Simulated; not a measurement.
LiTaF6: consecutive steps of a trajectory

Computed with DFT PBE, scalar-relativistic, plane waves, PAW. The runs took a 420 eV cutoff, a shifted (0.5, 0.5, 0.5 steps) 2×2×2 mesh and Fermi–Dirac smearing (0.02 eV). The mesh is coarse. Spin–orbit coupling is left out, which can shift energies with elements as heavy as these. No spin polarisation.

16 atoms, starting at 1.00 times the perfect crystal's volume (space group R-3, the cell as given, not relaxed at this level); Nosé–Hoover thermostat at 200 K, fixed cell; 40 steps of 3 fs. The run is short and not equilibrated. The time step is on the long side.

Positions in Å, velocities in 0.01 Å/fs, forces in eV/Å; dE is the potential energy from the first frame shown.

```xyz
16
Lattice="5.1693 0.0000 0.0000 0.0000 2.9845 -4.5260 0.0000 5.9690 4.5260" Properties=species:S:1:pos:R:3:v100:R:3:forces:R:3 pbc="T T T" time_fs=78.00 dE_eV=0.0000 T_K=101
Li    0.0024    3.0005    2.3405    0.0912   -0.2581   -0.1637   -0.0296   -0.1055   -0.2754
Li    2.6583    1.6272   -2.3421   -0.0357   -0.2509    0.0933   -0.2001   -0.2941    0.2560
Ta   -0.0130    0.0060   -0.0284   -0.1291    0.0477    0.0424   -0.8472    0.6946   -0.3682
Ta    2.6002    4.4674    0.0279    0.1028   -0.0136    0.0495   -0.1368    0.0380    0.1245
F     1.1249    4.7953   -1.1883   -0.1202    0.0100    0.3337    0.3914   -0.2876    0.4640
F     3.4362    6.1702    3.5786    0.0905   -0.3669   -0.3092    1.1573    0.0285    0.0587
F     3.6177    5.6715   -1.0390   -0.0769    0.2857   -0.1433    0.1000    0.2844   -0.1815
F     0.8787    1.2994   -1.1352   -0.0048    0.1257   -0.1419   -0.3475   -0.2726    0.1409
F     0.5160    7.5518   -1.2487    0.2770    0.0718   -0.1246   -0.1214    0.4882    0.6231
F     3.2162    2.9499   -1.0187    0.0375    0.2056   -0.1183   -0.2969    0.5004    0.0031
F     4.1709    4.2011    1.0957   -0.0375   -0.0936    0.1121   -0.3112    0.1606   -0.0134
F     1.6087    2.7424   -3.5678    0.5466    0.1543   -0.2250   -0.3174   -0.0706    0.2233
F     1.5725    3.2557    1.0598   -0.1751   -0.1179    0.0292   -0.0627   -0.1664    0.1075
F     4.1960    7.7102    1.1031   -0.0231   -0.4247   -0.0800    0.5210    0.1079   -0.1442
F     4.6238    1.4590    1.1587    0.0129    0.1160    0.2073    0.2152   -0.7230   -0.4397
F     2.0023    5.8924    1.2075   -0.2967   -0.1051   -0.3895    0.2859   -0.3829   -0.5786
16
Lattice="5.1693 0.0000 0.0000 0.0000 2.9845 -4.5260 0.0000 5.9690 4.5260" Properties=species:S:1:pos:R:3:v100:R:3:forces:R:3 pbc="T T T" time_fs=81.00 dE_eV=-0.0152 T_K=111
Li    0.0050    2.9921    2.3338    0.0824   -0.2967   -0.2714   -0.0169   -0.0653   -0.2294
Li    2.6559    1.6178   -2.3377   -0.1214   -0.3709    0.1957   -0.2068   -0.2651    0.2280
Ta   -0.0170    0.0076   -0.0272   -0.1417    0.0581    0.0373   -0.5448    0.5388   -0.3179
Ta    2.6033    4.4670    0.0294    0.1013   -0.0130    0.0515   -0.1828    0.0482    0.0539
F     1.1222    4.7949   -1.1772   -0.0636   -0.0344    0.4039    0.3648   -0.2926    0.4050
F     3.4416    6.1592    3.5695    0.2663   -0.3629   -0.3027    1.1242    0.0754    0.0695
F     3.6156    5.6807   -1.0438   -0.0682    0.3230   -0.1648    0.0246    0.1623   -0.0788
F     0.8777    1.3025   -1.1391   -0.0620    0.0801   -0.1166   -0.3982   -0.3408    0.2100
F     0.5241    7.5550   -1.2511    0.2579    0.1523   -0.0253   -0.1673    0.5531    0.6911
F     3.2166    2.9573   -1.0222   -0.0052    0.2764   -0.1226   -0.2654    0.3946   -0.0424
F     4.1691    4.1986    1.0991   -0.0833   -0.0692    0.1123   -0.2820    0.1715   -0.0002
F     1.6244    2.7469   -3.5741    0.4858    0.1470   -0.2009   -0.5537   -0.0461    0.1246
F     1.5671    3.2518    1.0610   -0.1787   -0.1385    0.0396    0.0411   -0.0851    0.0244
F     4.1965    7.6976    1.1004    0.0611   -0.4045   -0.1067    0.5811    0.2168   -0.1938
F     4.6246    1.4609    1.1639    0.0452    0.0011    0.1378    0.2055   -0.7925   -0.4961
F     1.9940    5.8884    1.1944   -0.2569   -0.1566   -0.4723    0.2767   -0.2733   -0.4478
16
Lattice="5.1693 0.0000 0.0000 0.0000 2.9845 -4.5260 0.0000 5.9690 4.5260" Properties=species:S:1:pos:R:3:v100:R:3:forces:R:3 pbc="T T T" time_fs=84.00 dE_eV=-0.0416 T_K=127
Li    0.0073    2.9827    2.3242    0.0794   -0.3182   -0.3582   -0.0019   -0.0216   -0.1706
Li    2.6510    1.6049   -2.3303   -0.2084   -0.4775    0.2844   -0.2021   -0.2242    0.1846
Ta   -0.0215    0.0095   -0.0262   -0.1493    0.0659    0.0332   -0.2137    0.3462   -0.2412
Ta    2.6063    4.4666    0.0309    0.0993   -0.0123    0.0522   -0.2054    0.0543   -0.0364
F     1.1211    4.7932   -1.1641   -0.0144   -0.0786    0.4625    0.2868   -0.2801    0.3023
F     3.4522    6.1484    3.5605    0.4307   -0.3511   -0.2983    0.9843    0.1312    0.0315
F     3.6136    5.6909   -1.0489   -0.0705    0.3416   -0.1709   -0.0461    0.0337    0.0230
F     0.8750    1.3042   -1.1422   -0.1239    0.0277   -0.0840   -0.4003   -0.3547    0.2328
F     0.5315    7.5609   -1.2503    0.2336    0.2377    0.0801   -0.1869    0.5393    0.6885
F     3.2159    2.9665   -1.0260   -0.0423    0.3289   -0.1356   -0.2188    0.2506   -0.1097
F     4.1659    4.1969    1.1025   -0.1223   -0.0438    0.1163   -0.2153    0.1704    0.0360
F     1.6378    2.7513   -3.5799    0.3936    0.1426   -0.1888   -0.7202   -0.0326    0.0619
F     1.5618    3.2474    1.0622   -0.1670   -0.1474    0.0383    0.1374   -0.0116   -0.0474
F     4.1996    7.6859    1.0967    0.1514   -0.3703   -0.1381    0.5895    0.2873   -0.1999
F     4.6265    1.4591    1.1670    0.0744   -0.1189    0.0642    0.1691   -0.7750   -0.4856
F     1.9869    5.8830    1.1791   -0.2198   -0.1879   -0.5325    0.2438   -0.1134   -0.2696
16
Lattice="5.1693 0.0000 0.0000 0.0000 2.9845 -4.5260 0.0000 5.9690 4.5260" Properties=species:S:1:pos:R:3:v100:R:3:forces:R:3 pbc="T T T" time_fs=87.00 dE_eV=-0.0720 T_K=145
Li    0.0097    2.9730    2.3124    0.0825   -0.3217   -0.4197    0.0126    0.0213   -0.1039
Li    2.6434    1.5891   -2.3206   -0.2926   -0.5663    0.3534   -0.1884   -0.1745    0.1298
Ta   -0.0260    0.0115   -0.0252   -0.1516    0.0704    0.0305    0.1351    0.1260   -0.1404
Ta    2.6092    4.4662    0.0325    0.0971   -0.0116    0.0514   -0.2025    0.0512   -0.1405
F     1.1213    4.7902   -1.1494    0.0200   -0.1203    0.5032    0.1633   -0.2526    0.1622
F     3.4674    6.1381    3.5516    0.5674   -0.3301   -0.3035    0.7389    0.1928   -0.0568
F     3.6114    5.7012   -1.0540   -0.0827    0.3410   -0.1623   -0.1031   -0.0896    0.1133
F     0.8703    1.3042   -1.1442   -0.1831   -0.0232   -0.0510   -0.3557   -0.3140    0.2096
F     0.5381    7.5693   -1.2463    0.2083    0.3159    0.1809   -0.1768    0.4481    0.6156
F     3.2141    2.9770   -1.0304   -0.0719    0.3580   -0.1602   -0.1616    0.0823   -0.1915
F     4.1617    4.1960    1.1061   -0.1492   -0.0191    0.1273   -0.1181    0.1579    0.0913
F     1.6481    2.7555   -3.5854    0.2809    0.1394   -0.1832   -0.8076   -0.0301    0.0379
F     1.5570    3.2429    1.0633   -0.1415   -0.1463    0.0274    0.2186    0.0466   -0.1007
F     4.2056    7.6754    1.0921    0.2402   -0.3281   -0.1675    0.5484    0.3165   -0.1646
F     4.6291    1.4537    1.1678    0.0963   -0.2307   -0.0034    0.1067   -0.6679   -0.4057
F     1.9808    5.8771    1.1624   -0.1890   -0.1920   -0.5632    0.1901    0.0862   -0.0558
16
Lattice="5.1693 0.0000 0.0000 0.0000 2.9845 -4.5260 0.0000 5.9690 4.5260" Properties=species:S:1:pos:R:3:v100:R:3:forces:R:3 pbc="T T T" time_fs=90.00 dE_eV=-0.0949 T_K=160
Li    0.0123    2.9634    2.2990    0.0910   -0.3083   -0.4532    0.0239    0.0593   -0.0344
Li    2.6334    1.5709   -2.3091   -0.3707   -0.6341    0.3991   -0.1692   -0.1199    0.0698
Ta   -0.0305    0.0137   -0.0243   -0.1482    0.0713    0.0296    0.4921   -0.1123   -0.0187
Ta    2.6121    4.4659    0.0340    0.0951   -0.0110    0.0488   -0.1743    0.0371   -0.2491
F     1.1223    4.7860   -1.1339    0.0332   -0.1573    0.5207    0.0064   -0.2143   -0.0036
F     3.4862    6.1286    3.5423    0.6607   -0.2993   -0.3258    0.4000    0.2560   -0.1920
F     3.6086    5.7113   -1.0587   -0.1023    0.3226   -0.1412   -0.1412   -0.1991    0.1855
F     0.8640    1.3028   -1.1452   -0.2331   -0.0647   -0.0243   -0.2707   -0.2241    0.1462
F     0.5440    7.5799   -1.2394    0.1867    0.3756    0.2666   -0.1353    0.2869    0.4786
F     3.2116    2.9880   -1.0356   -0.0927    0.3611   -0.1978   -0.0998   -0.0918   -0.2765
F     4.1570    4.1958    1.1101   -0.1601    0.0032    0.1477   -0.0030    0.1360    0.1575
F     1.6547    2.7596   -3.5908    0.1594    0.1358   -0.1785   -0.8176   -0.0365    0.0494
F     1.5533    3.2386    1.0639   -0.1048   -0.1377    0.0098    0.2805    0.0860   -0.1324
F     4.2141    7.6662    1.0866    0.3204   -0.2839   -0.1892    0.4652    0.3061   -0.0957
F     4.6323    1.4453    1.1668    0.1071   -0.3207   -0.0543    0.0205   -0.4751   -0.2586
F     1.9756    5.8715    1.1453   -0.1671   -0.1641   -0.5602    0.1228    0.3057    0.1740
16
Lattice="5.1693 0.0000 0.0000 0.0000 2.9845 -4.5260 0.0000 5.9690 4.5260" Properties=species:S:1:pos:R:3:v100:R:3:forces:R:3 pbc="T T T" time_fs=93.00 dE_eV=-0.0997 T_K=166
Li    0.0152    2.9545    2.2852    0.1033   -0.2802   -0.4582    0.0303    0.0901    0.0327
Li    2.6212    1.5511   -2.2967   -0.4411   -0.6795    0.4201   -0.1480   -0.0650    0.0108
Ta   -0.0349    0.0158   -0.0234   -0.1390    0.0683    0.0306    0.8387   -0.3552    0.1145
Ta    2.6149    4.4656    0.0354    0.0937   -0.0107    0.0445   -0.1260    0.0158   -0.3507
F     1.1233    4.7808   -1.1182    0.0214   -0.1884    0.5122   -0.1650   -0.1708   -0.1779
F     3.5071    6.1202    3.5320    0.6979   -0.2586   -0.3716   -0.0034    0.3157   -0.3615
F     3.6052    5.7206   -1.0625   -0.1265    0.2885   -0.1103   -0.1599   -0.2896    0.2372
F     0.8563    1.3003   -1.1456   -0.2682   -0.0899   -0.0093   -0.1560   -0.0961    0.0532
F     0.5493    7.5918   -1.2303    0.1733    0.4067    0.3282   -0.0646    0.0690    0.2894
F     3.2085    2.9987   -1.0422   -0.1045    0.3387   -0.2478   -0.0413   -0.2490   -0.3499
F     4.1521    4.1962    1.1149   -0.1533    0.0220    0.1784    0.1126    0.1085    0.2224
F     1.6576    2.7636   -3.5961    0.0403    0.1307   -0.1697   -0.7596   -0.0477    0.0891
F     1.5507    3.2347    1.0639   -0.0597   -0.1244   -0.0112    0.3226    0.1068   -0.1431
F     4.2248    7.6584    1.0807    0.3863   -0.2434   -0.1989    0.3510    0.2622   -0.0047
F     4.6355    1.4345    1.1645    0.1033   -0.3766   -0.0789   -0.0850   -0.2105   -0.0548
F     1.9708    5.8673    1.1288   -0.1553   -0.1029   -0.5226    0.0535    0.5158    0.3931
16
Lattice="5.1693 0.0000 0.0000 0.0000 2.9845 -4.5260 0.0000 5.9690 4.5260" Properties=species:S:1:pos:R:3:v100:R:3:forces:R:3 pbc="T T T" time_fs=96.00 dE_eV=-0.0833 T_K=161
Li    0.0185    2.9466    2.2716    0.1174   -0.2405   -0.4363    0.0320    0.1127    0.0940
Li    2.6070    1.5302   -2.2839   -0.5031   -0.7029    0.4179   -0.1270   -0.0140   -0.0417
Ta   -0.0389    0.0178   -0.0225   -0.1245    0.0614    0.0338    1.1424   -0.5841    0.2404
Ta    2.6177    4.4652    0.0367    0.0931   -0.0107    0.0386   -0.0689   -0.0027   -0.4335
F     1.1236    4.7747   -1.1031   -0.0161   -0.2132    0.4778   -0.3266   -0.1282   -0.3395
F     3.5281    6.1131    3.5200    0.6724   -0.2090   -0.4443   -0.4208    0.3661   -0.5396
F     3.6010    5.7286   -1.0653   -0.1523    0.2418   -0.0727   -0.1609   -0.3586    0.2685
F     0.8479    1.2974   -1.1458   -0.2848   -0.0941   -0.0094   -0.0258    0.0530   -0.0536
F     0.5544    7.6043   -1.2197    0.1722    0.4020    0.3588    0.0283   -0.1841    0.0672
F     3.2053    3.0083   -1.0505   -0.1082    0.2950   -0.3073    0.0060   -0.3664   -0.3956
F     4.1478    4.1971    1.1208   -0.1303    0.0366    0.2180    0.2088    0.0798    0.2722
F     1.6571    2.7675   -3.6010   -0.0671    0.1239   -0.1533   -0.6488   -0.0593    0.1477
F     1.5497    3.2312    1.0632   -0.0091   -0.1089   -0.0326    0.3465    0.1118   -0.1359
F     4.2372    7.6516    1.0747    0.4337   -0.2108   -0.1940    0.2185    0.1953    0.0947
F     4.6385    1.4227    1.1620    0.0824   -0.3889   -0.0698   -0.2013    0.0984    0.1838
F     1.9663    5.8653    1.1140   -0.1529   -0.0123   -0.4540   -0.0023    0.6804    0.5709
```

Question: What is the next frame?

Answer:
```xyz
16
Lattice="5.1693 0.0000 0.0000 0.0000 2.9845 -4.5260 0.0000 5.9690 4.5260" Properties=species:S:1:pos:R:3:v100:R:3:forces:R:3 pbc="T T T" time_fs=99.00 dE_eV=-0.0533 T_K=149
Li    0.0222    2.9401    2.2590    0.1316   -0.1925   -0.3900    0.0301    0.1275    0.1471
Li    2.5910    1.5089   -2.2716   -0.5570   -0.7064    0.3957   -0.1068    0.0296   -0.0836
Ta   -0.0424    0.0195   -0.0214   -0.1056    0.0511    0.0387    1.3589   -0.7756    0.3312
Ta    2.6205    4.4649    0.0378    0.0933   -0.0109    0.0316   -0.0200   -0.0058   -0.4894
F     1.1223    4.7680   -1.0895   -0.0758   -0.2321    0.4207   -0.4521   -0.0920   -0.4661
F     3.5474    6.1076    3.5054    0.5867   -0.1523   -0.5425   -0.7840    0.4012   -0.6871
F     3.5961    5.7351   -1.0669   -0.1774    0.1857   -0.0313   -0.1477   -0.4049    0.2816
F     0.8392    1.2947   -1.1462   -0.2817   -0.0755   -0.0255    0.1022    0.2014   -0.1547
F     0.5597    7.6160   -1.2087    0.1860    0.3580    0.3551    0.1300   -0.4412   -0.1604
F     3.2020    3.0164   -1.0607   -0.1061    0.2373   -0.3712    0.0352   -0.4256   -0.3998
F     4.1443    4.1984    1.1280   -0.0951    0.0472    0.2634    0.2675    0.0544    0.2936
F     1.6536    2.7711   -3.6053   -0.1561    0.1154   -0.1271   -0.5048   -0.0668    0.2143
F     1.5502    3.2281    1.0619    0.0445   -0.0934   -0.0522    0.3552    0.1046   -0.1152
F     4.2508    7.6457    1.0691    0.4609   -0.1887   -0.1743    0.0816    0.1195    0.1871
F     4.6405    1.4112    1.1603    0.0437   -0.3539   -0.0242   -0.3153    0.4083    0.4214
F     1.9616    5.8665    1.1016   -0.1569    0.0982   -0.3627   -0.0300    0.7656    0.6800
```

Wall-clock times with 16 atoms in the input: PBE single point, 2.4 s; PBE dynamics run, 48 s. They ran on 4 threads (processor not recorded). Launch command: `dft run input.yaml --threads 4 --pin off --max-ram 5120MiB --backend cpu --events-out ev --progress --plain --runs-dir out`. This isn't a like-for-like benchmark. The program was a development build.
